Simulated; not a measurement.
An input for a plane-wave PAW code:

```yaml
crystal:
  lattice:
    - [-2.151724835, 3.4411569652, 3.6366622102]
    - [2.151724835, -3.4411569652, 3.6366622102]
    - [2.151724835, 3.4411569652, -3.6366622102]
  atoms:
    - { symbol: Cu, position: [0.88900312, 0.33500907, 0.55399405] }
    - { symbol: Cu, position: [0.11099688, 0.66499093, 0.44600595] }
    - { symbol: Cu, position: [0.71898498, 0.66499093, 0.05399405] }
    - { symbol: Cu, position: [0.28101502, 0.33500907, 0.94600595] }
    - { symbol: Gd, position: [0.7066358, 0.9566358, 0.75], spin: 7.0 }
    - { symbol: Gd, position: [0.2933642, 0.0433642, 0.25], spin: 7.0 }
basis:
  ecutwfc: 420
  ecutrho_ratio: 4
kpoints:
  mp_grid: { grid: [6, 6, 6] }
hamiltonian:
  xc: pbe
scf:
  occupations: { method: gaussian, width: 0.05 }
output:
  forces: true
  stress: true
  eigenvalues: true
  populations: true
magnetization:
  spin_polarized: true
relax:
  f_tol: 0.03
  max_steps: 60
  cell: { stress_tol: 0.3 }
```

Launched as:
```sh
dft run input.yaml --threads 4 --pin off --max-ram 7168MiB --backend cpu --events-out ev --progress --plain --runs-dir out
```

The chain of runs began from a structure of the Materials Project database, expanded in volume; all values here are this work's own. Such entries can be computed or ordered models and not known phases.

The output:

```
Gd: projections on atomic orbitals take those of the free atom [Kr 4d10] 4f7 5s2 5p6 5d1 6s2, of charge +0.00 (hamiltonian.pseudopotentials.projection_atoms); the dataset's partial waves leave at most 2.5e-4 of an orbital's norm unspanned inside its sphere
Pseudopotentials: kind: paw
Pseudopotential: Cu, paw, valence charge 19, recommended cutoff 420 eV (normal), Cu.paw
Pseudopotential: Gd, paw, valence charge 18, recommended cutoff 420 eV (normal), Gd.paw
Crystal: 6 atoms, lattice volume = 107.710 Å³
Basis set: ecut = 420 eV, 2117 PW (Γ), exchange–correlation on 80×80×80 points (8 copies of the dense FFT grid, shifted against one another)
Bands: 76, of which v1, the nominal top of the filled ones, is band 56 counted from 1 (55 counted from 0)
Symmetry: 8 space group operations
Space group: Imma (ITA 74), of the structure as read, at distance tolerance 4.8e-5 Å
Magnetic group: BNS 74.554 (UNI 652), of the structure as read, at distance tolerance 4.8e-5 Å
k-points: 46 of 216
Initial density: superposition of atomic densities (chi_scale 0.1, normalization cell, long waves kept (reshape's long-wave potential 0.00 eV rms))
Starting moments: Σ|m| = 14 μB on 2 of 6 sites
Initial wavefunctions: pseudopotential atomic-orbital guess
Functional: x = pbe(κ = 0.804, μ = 0.21951), c = pbe(β = 0.06672)
```

SCF trace (energy estimate counted from the last row; the run made several SCF loops, for ionic steps, more bands or searches for a lower state, numbered loop.iteration):
```tsv
iteration	ΔE (eV)	density residual (eV)	M (μB)
1.1	-26.191	3.99e2	13.748
1.2	-15.946	3.83e1	13.937
1.3	-0.496	2.13e0	14.026
1.4	0.246	2.02e0	14.092
1.5	-0.421	3.52e0	14.328
1.6	-0.339	2.41e0	14.365
1.7	-0.126	9.72e-1	14.405
1.8	-0.078	6.37e-1	14.416
1.9	0.010	9.35e-2	14.427
1.10	0.024	6.60e-4	14.436
1.11	0.024	7.64e-5	14.440
1.12	0.024	9.08e-6	14.440
1.13	0.024	1.70e-6	14.441
…	…	…	…
5.4	4.0e-06	7.27e-9	14.414
5.5	0.000	8.78e-9	14.414
5.6	0.000	8.90e-9	14.414
5.7	0.000	6.75e-11	14.414
```

```
SCF converged after 7 iterations
Magnetization: 14.4140 μB (63.2070 up, 48.7930 down)
Absolute magnetization: 14.4629 μB (∫|ρ↑−ρ↓|, with the PAW one-centre terms)
Per-site moments (μB) at R_I (Å): [(0.00019, 1.03199), (0.00019, 1.03199), (0.00019, 1.03199), (0.00019, 1.03199), (6.98961, 1.23126), (6.98961, 1.23126)]
Free energy (F): -45166.665950 eV
E sigma→0 (E₀):  -45166.663505 eV
Entropy (-TS):   -0.004890 eV (-0.815 meV/atom)
Fermi energy:    14.530499 eV
--- Forces (eV/Å), atoms counted from 1 ---
  atom   1  Cu     0.00000000    -0.01508270    -0.00543587
  atom   2  Cu     0.00000000     0.01508270     0.00543587
  atom   3  Cu     0.00000000    -0.01508270     0.00543587
  atom   4  Cu     0.00000000     0.01508270    -0.00543587
  atom   5  Gd     0.00000000     0.00000000    -0.02145782
  atom   6  Gd     0.00000000     0.00000000     0.02145782
--- Stress (GPa, compression-positive) ---
       -0.024230       0.000000       0.000000
        0.000000      -0.037215       0.000000
        0.000000       0.000000       0.083732
  P = ⅓ Tr σ = 0.0074 GPa (0.074 kbar)
--- Relaxed structure (4 steps of the walk, 4 accepted, 1 SCFs on fresh bases) ---
  F+E_penalty+E_count = -45166.66595047 eV   max|allowed force component| = 2.146e-2 eV/Å   (the final SCF, on the basis selected at the relaxed cell)
  cell:  # Å, volume = 110.8361 Å³
    - [-2.16906, 3.46784, 3.68375]
    - [2.16906, -3.46784, 3.68375]
    - [2.16906, 3.46784, -3.68375]
  atoms:
    - { symbol: Cu, position: [0.88542, 0.33460, 0.55081] }
    - { symbol: Cu, position: [0.11458, 0.66540, 0.44919] }
    - { symbol: Cu, position: [0.71621, 0.66540, 0.05081] }
    - { symbol: Cu, position: [0.28379, 0.33460, 0.94919] }
    - { symbol: Gd, position: [0.70973, 0.95973, 0.75] }
    - { symbol: Gd, position: [0.29027, 0.04027, 0.25000] }
--- Löwdin populations: 6 sites ---
  site symbol       q [e]    m [muB]
     0     Cu     18.7177    -0.0186
     1     Cu     18.7177    -0.0186
     2     Cu     18.7177    -0.0186
     3     Cu     18.7177    -0.0186
     4     Gd     18.2770     7.2218
     5     Gd     18.2770     7.2218
```

In short (PBE): final volume 18.47 Å³/atom, energy lowered by 4.0 meV/atom, pressure 0.0 GPa, gap on the mesh zero (metallic), site spin moments Gd 6.99 μB.

Run time: 100 s on 4 threads of Arm Neoverse V2, with other jobs on the host, peak memory 0.92 GiB.

Without a U the 4f levels of Gd lie too near the Fermi level, so their share of the states there, and what hangs on it, is overstated. Scalar-relativistic only: spin–orbit splittings of the heavy atoms' levels are missing. Site moments are of spin, integrated over atomic spheres. Only parallel moments were tried, so the real magnetic order may be another. The k-mesh is coarse, so small energy differences aren't converged.
